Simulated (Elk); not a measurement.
# Pb (C2/m) in Elk: a series of runs, part 3 of 3

Elk 11.2.3 (patched build).

### 4 Single point, PBE

File elk.in:

```
tasks
  0
  33
  43
  53

xctype
  20

rgkmax
  10.0

gmaxvr
  20.0

lmaxapw
  10

lmaxo
  10

nrmtscf
  1.5

nxlo
  2

lorbcnd
  .true.

nempty
  8

epspot
  1e-06

epsengy
  1e-05

maxscl
  120

stype
  3

swidth
  0.001837466

tforce
  .true.

plot3d
  0 0 0
  1 0 0
  0 1 0
  0 0 1
  18 18 33

tshift
  .false.

sppath
  './'

avec
  5.74213467794 -3.30762535487 0.00000000000
  5.74213467794 3.30762535487 0.00000000000
  -3.99764501175 0.00000000000 11.51830566739

atoms
  1
  'Pb.in'
  2
  0.9085084100 0.9085084100 0.7262922000   0.000 0.000 0.000
  0.0914915900 0.0914915900 0.2737078000   0.000 0.000 0.000

ngridk
  9 9 5
```

File Pb.in:

```
 'Pb'                                       : spsymb
 'lead'                                     : spname
  -82.0000                                  : spzn
   377702.4943                              : spmass
  0.220863E-06    2.8000    53.2955    700    : rminsp, rmt, rmaxsp, nrmt
  24                                        : nstsp
   1   0   1   2.00000  T                   : nsp, lsp, ksp, occsp, spcore
   2   0   1   2.00000  T
   2   1   1   2.00000  T
   2   1   2   4.00000  T
   3   0   1   2.00000  T
   3   1   1   2.00000  T
   3   1   2   4.00000  T
   3   2   2   4.00000  T
   3   2   3   6.00000  T
   4   0   1   2.00000  T
   4   1   1   2.00000  T
   4   1   2   4.00000  T
   4   2   2   4.00000  T
   4   2   3   6.00000  T
   4   3   3   6.00000  T
   4   3   4   8.00000  T
   5   0   1   2.00000  T
   5   1   1   2.00000  T
   5   1   2   4.00000  T
   5   2   2   4.00000  F
   5   2   3   6.00000  F
   6   0   1   2.00000  F
   6   1   1   1.00000  F
   6   1   2   1.00000  F
   1                                        : apword
    0.1500   0  F                           : apwe0, apwdm, apwve
   0                                        : nlx
   5                                        : nlorb
   0   2                                    : lorbl, lorbord
    0.1500   0  F                           : lorbe0, lorbdm, lorbve
    0.1500   1  F
   1   2                                    : lorbl, lorbord
    0.1500   0  F                           : lorbe0, lorbdm, lorbve
    0.1500   1  F
   2   2                                    : lorbl, lorbord
    0.1500   0  F                           : lorbe0, lorbdm, lorbve
    0.1500   1  F
   2   2                                    : lorbl, lorbord
    0.1500   0  F                           : lorbe0, lorbdm, lorbve
   -0.7322   0  T
   0   2                                    : lorbl, lorbord
    0.1500   0  F                           : lorbe0, lorbdm, lorbve
   -0.4439   0  T
```

Potentials or basis: APW+lo converged.

Run with:

```console
> OMP_NUM_THREADS=2 elk
```

INFO.OUT:

```text
┌─────────────────────────┐
│ Elk code version 11.2.3 │
└─────────────────────────┘

All units are atomic (Hartree, Bohr, etc.)

┌─────────────────────────────────────────────────┐
│ Ground-state run starting from atomic densities │
└─────────────────────────────────────────────────┘

Lattice vectors :
   5.742134678      -3.307625355       0.000000000
   5.742134678       3.307625355       0.000000000
  -3.997645012       0.000000000       11.51830567

Reciprocal lattice vectors :
  0.5471123249     -0.9498030510      0.1898856411
  0.5471123249      0.9498030510      0.1898856411
  -0.000000000       0.000000000      0.5454956214

Unit cell volume      :    437.5304487
Brillouin zone volume :   0.5669324597

Muffin-tin inner radius fraction :   0.1000000000E-01

Nuclei treated as point charges

Species : 1 (Pb)
 parameters loaded from : Pb.in
 name : lead
 nuclear charge    :   -82.00000000
 electronic charge :    82.00000000
 atomic mass :    377702.4943
 muffin-tin radius :    2.800000000
 number of radial points in muffin-tin :   1049
 inner part over the whole radius :   0.9991470427E-02
 number on inner part of muffin-tin    :    761
 approximate nuclear radius :   0.1047603524E-03
 number of mesh points to nuclear radius :    412
 atomic positions (lattice), magnetic fields (Cartesian) :
  1 :  -0.09149159 -0.09149159 -0.27370780    0.00000000  0.00000000  0.00000000
  2 :   0.09149159  0.09149159  0.27370780    0.00000000  0.00000000  0.00000000

Total number of atoms per unit cell :    2
Total muffin-tin volume :    183.9046452
 ratio of muffin-tin to unit cell volume :   0.4203242214

Spin treatment :
 spin-unpolarised

Number of Bravais lattice symmetries :    4
Number of crystal symmetries         :    4
Crystal has inversion symmetry
Real symmetric eigensolver will be used

k-point grid :      9     9     5
k-point offset :    0.000000000       0.000000000       0.000000000
k-point set is reduced with full crystal symmetry group
Total number of k-points :      115

Muffin-tin radius times maximum |G+k| :    10.00000000
 using average radius
Maximum |G+k| for APW functions       :    3.571428571
Maximum (1/2)|G+k|²                   :    6.377551020
Maximum |G| for potential and density :    20.00000000
Constant for pseudocharge density :   14
 order of it for each species :   21
 order of it for pair densities of each species (exact exchange by exxq0 0: 25) :   19
Radial integration step length :    1

G-vector grid sizes :     45    45    80
Number of G-vectors :    59099

Maximum angular momentum used for
 APW functions            :   10
 outer part of muffin-tin :   10
 inner part of muffin-tin :    2

Total nuclear charge    :   -164.0000000
Total core charge       :    136.0000000
Total valence charge    :    28.00000000
Total excess charge     :    0.000000000
Total electronic charge :    164.0000000

Effective Wigner radius, rₛ :   0.8603832393

Number of empty states         :     16
Total number of valence states :     31
Total number of core states    :    136

Conduction state local-orbitals added automatically
Third-order local-orbitals added for an l without core states : F
Total number of local-orbitals :    304

Exchange-correlation functional :     20     0     0
 Perdew-Burke-Ernzerhof, Phys. Rev. Lett. 77, 3865 (1996)
 gradient requirement :    1
 generalised gradient approximation (GGA)

Smearing type :    3
[... 16 lines left out ...]

Energies :
 Fermi                       :     0.85219782784575E-01
 sum of occupied eigenvalues :     -25910.357257660
 electron kinetic            :      48739.603326269
 core electron kinetic       :      48482.543661040
 Coulomb                     :     -89816.969534080
 Coulomb potential           :     -73614.539448851
 nuclear-nuclear             :     -3185.2177848296
 electron-nuclear            :     -99700.365334488
 Madelung                    :     -53009.699809655
 xc potential                :     -1035.4211350781
 exchange                    :     -770.47484383775
 correlation                 :     -10.100500987612
 electron entropic           :    -0.28146171264217E-03
 total energy                :     -41857.941834098

Density of states at Fermi energy :    25.57433852
 (states/Hartree/unit cell)

Estimated indirect band gap :   0.4043788671E-03
 from k-point 86 to k-point 65
Estimated direct band gap   :   0.2140935982E-01
 at k-point 15

Charges :
 core                        :    136.0000000
 valence                     :    28.00000000
 interstitial                :    3.458045122
 muffin-tins (core leakage)
  species : 1 (Pb)
   atom 1                    :    80.27097744     (  0.1221238226E-02)
   atom 2                    :    80.27097744     (  0.1221238226E-02)
 total in muffin-tins        :    160.5419549
 total calculated charge     :    163.9975583
 total charge                :    164.0000000
 error                       :   0.2441662243E-02

┌─────────────────┐
│ Loop number : 2 │
└─────────────────┘

Energies :
 Fermi                       :     0.86332055676585E-01
 sum of occupied eigenvalues :     -25910.230758065
 electron kinetic            :      48737.451521206
 core electron kinetic       :      48480.673460115
 Coulomb                     :     -89816.998096897
 Coulomb potential           :     -73614.471469433
 nuclear-nuclear             :     -3185.2177848296
 electron-nuclear            :     -99700.479856447
 Madelung                    :     -53009.762362180
 xc potential                :     -1033.2108098383
 exchange                    :     -770.47694480655
 correlation                 :     -10.100518626102
 electron entropic           :    -0.28178425645385E-03
 total energy                :     -41860.124320908

Density of states at Fermi energy :    25.60736378
 (states/Hartree/unit cell)

Estimated indirect band gap :   0.3977286211E-03
 from k-point 86 to k-point 65
Estimated direct band gap   :   0.2135719219E-01
 at k-point 15

Charges :
 core                        :    136.0000000
 valence                     :    28.00000000
 interstitial                :    3.456933419
 muffin-tins (core leakage)
  species : 1 (Pb)
   atom 1                    :    80.27153329     (  0.1220536106E-02)
   atom 2                    :    80.27153329     (  0.1220536106E-02)
 total in muffin-tins        :    160.5430666
 total calculated charge     :    163.9975597
 total charge                :    164.0000000
 error                       :   0.2440260175E-02

RMS change in Kohn-Sham potential (target) :   0.1221843517     (  0.1000000000E-05)
Absolute change in total energy (target)   :    2.182486809     (  0.1000000000E-04)

[... 13 loops left out; their totals and residuals stand in TOTENERGY.OUT and RMSDVS.OUT ...]

┌──────────────────┐
│ Loop number : 16 │
└──────────────────┘

Energies :
 Fermi                       :     0.22120646838925
 sum of occupied eigenvalues :     -25890.579792472
 electron kinetic            :      48740.370010478
 core electron kinetic       :      48480.994558812
 Coulomb                     :     -89817.029232758
 Coulomb potential           :     -73609.161854594
 nuclear-nuclear             :     -3185.2177848296
 electron-nuclear            :     -99704.560478145
 Madelung                    :     -53012.448305461
 xc potential                :     -1021.7879483555
 exchange                    :     -770.56571763196
 correlation                 :     -10.100966682931
 electron entropic           :    -0.29572124205563E-03
 total energy                :     -41857.326202316

Density of states at Fermi energy :    26.68717182
 (states/Hartree/unit cell)

Estimated indirect band gap :   0.1966169268E-02
 from k-point 15 to k-point 107
Estimated direct band gap   :   0.1876052892E-01
 at k-point 15

Charges :
 core                        :    136.0000000
 valence                     :    28.00000000
 interstitial                :    3.366567688
 muffin-tins (core leakage)
  species : 1 (Pb)
   atom 1                    :    80.31671616     (  0.1177490052E-02)
   atom 2                    :    80.31671616     (  0.1177490052E-02)
 total in muffin-tins        :    160.6334323
 total calculated charge     :    163.9976455
 total charge                :    164.0000000
 error                       :   0.2354471179E-02

RMS change in Kohn-Sham potential (target) :   0.8304839188E-08 (  0.1000000000E-05)
Absolute change in total energy (target)   :   0.7172580808E-05 (  0.1000000000E-04)

Convergence targets achieved

┌──────────────────┐
│ Loop number : 17 │
└──────────────────┘

Energies :
 Fermi                       :     0.22120646979884
 sum of occupied eigenvalues :     -25890.579792318
 electron kinetic            :      48740.370010245
 core electron kinetic       :      48480.994558379
 Coulomb                     :     -89817.029232553
 Coulomb potential           :     -73609.161854269
 nuclear-nuclear             :     -3185.2177848296
 electron-nuclear            :     -99704.560477958
 Madelung                    :     -53012.448305419
 xc potential                :     -1021.7879482943
 exchange                    :     -770.56571762763
 correlation                 :     -10.100966683434
 electron entropic           :    -0.29572123512310E-03
 total energy                :     -41857.326202341

Density of states at Fermi energy :    26.68717119
 (states/Hartree/unit cell)

Estimated indirect band gap :   0.1966169630E-02
 from k-point 15 to k-point 107
Estimated direct band gap   :   0.1876052894E-01
 at k-point 15

Charges :
 core                        :    136.0000000
 valence                     :    28.00000000
 interstitial                :    3.366567698
 muffin-tins (core leakage)
  species : 1 (Pb)
   atom 1                    :    80.31671615     (  0.1177490049E-02)
   atom 2                    :    80.31671615     (  0.1177490049E-02)
 total in muffin-tins        :    160.6334323
 total calculated charge     :    163.9976455
 total charge                :    164.0000000
 error                       :   0.2354471172E-02

┌──────────────────────────────┐
│ Self-consistent loop stopped │
└──────────────────────────────┘

Warning : core states of species 1 leak from the muffin-tin :   0.1177490049E-02

Wrote STATE.OUT

Warning : forces can be off the total's slope at a low rgkmax or by a GGA

Forces :
 species :    1 (Pb)
  atom :    1
   Hellmann-Feynman          :     0.00444394   -0.00000000   -0.12627488
   IBS                       :    -0.00388212    0.00000000    0.12493283
   total force               :     0.00056182   -0.00000000   -0.00134205
   total magnitude           :     0.00145490
  atom :    2
   Hellmann-Feynman          :    -0.00444394    0.00000000    0.12627488
   IBS                       :     0.00388212   -0.00000000   -0.12493283
   total force               :    -0.00056182    0.00000000    0.00134205
   total magnitude           :     0.00145490
```

Run time: 4.1 min. Hardware: 2 threads of Arm Neoverse V2, shared host; peak memory 0.31 GiB.

What came out:

```
Free energy                          : -1138995.8705 eV
Largest force                        : 0.075 eV/Å
Band gap on the k mesh               : none (metal or under the smearing width)
Density of states at the Fermi level : 0.98 states/eV per cell
```

Forces on the atoms (eV/Å):
```
Pb   0.029  0.000 -0.069
Pb  -0.029  0.000  0.069
```

Levels at points of the mesh, in eV from the Fermi level:
| k point | band 10 | band 11 | band 12 | band 13 | band 14 | band 15 | band 16 | band 17 | band 18 | band 19 |
| --- | --- | --- | --- | --- | --- | --- | --- | --- | --- | --- |
| (0.00, 0.00, 0.00) | -16.76 | -11.45 | -8.37 | -3.97 | 6.25 | 6.45 | 6.50 | 6.55 | 6.67 | 9.25 |

Caveat: forces at this basis size can be off by some per cent; some core charge leaks from the spheres. The run has no spin-orbit coupling, so splittings on Pb are missing.

### 5 Single point, PBE (atoms moved at random, drawn with an rms of 0.05 Å)

Edit elk.in of step 4 so:

```diff
@@ -2,5 +2,2 @@
   0
-  33
-  43
-  53
 
@@ -51,12 +48,2 @@
 
-plot3d
-  0 0 0
-  1 0 0
-  0 1 0
-  0 0 1
-  18 18 33
-
-tshift
-  .false.
-
 sppath
@@ -73,4 +60,4 @@
   2
-  0.9085084100 0.9085084100 0.7262922000   0.000 0.000 0.000
-  0.0914915900 0.0914915900 0.2737078000   0.000 0.000 0.000
+  0.8992000000 0.9126090000 0.7288880000   0.000 0.000 0.000
+  0.0934150000 0.0824840000 0.2714710000   0.000 0.000 0.000
```

Pb.in is that of step 4.

Run with:

```console
> OMP_NUM_THREADS=2 elk
```

Run time: 6 min. Hardware: 2 threads of Arm Neoverse V2, shared host; peak memory 0.34 GiB.

Results (log left out):

```yaml
Free_energy: -1138995.8670 eV
Largest_force: 0.143 eV/Å
Band_gap_on_the_k_mesh: none (metal or under the smearing width)
Density_of_states_at_the_Fermi_level: 1.00 states/eV per cell
```

Forces on the atoms (eV/Å):
```
Pb   0.029 -0.011 -0.139
Pb  -0.029  0.011  0.139
```

Levels at points of the mesh, in eV from the Fermi level:
```
           k point  band 12  band 13  band 14  band 15  band 16  band 17
(0.00, 0.00, 0.00)    -8.39    -3.99     6.22     6.47     6.50     6.57
```

Caveat: forces at this basis size can be off by some per cent; some core charge leaks from the spheres.

### 6 Summary

| level | cell | tasks | tshift | gap on the mesh (eV) | largest force (eV/Å) |
| --- | --- | --- | --- | --- | --- |
| PBEsol | as given | [0, 33, 43, 53] | no | none | 0.13 |
| PBEsol | atoms moved at random, drawn with an rms of 0.05 Å | [0] | - | none | 0.19 |
| PBE | as given | [0, 33, 43, 53] | no | none | 0.07 |
| PBE | atoms moved at random, drawn with an rms of 0.05 Å | [0] | - | none | 0.14 |

Alike in all rows: task single point; potentials or basis APW+lo converged; no spin polarisation; k mesh 9 × 9 × 5; smearing fermi-dirac 0.05 eV; rgkmax 10.

Caveats: forces at this basis size can be off by some per cent; some core charge leaks from the spheres.

Compare energies only between runs with the same functional and basis.
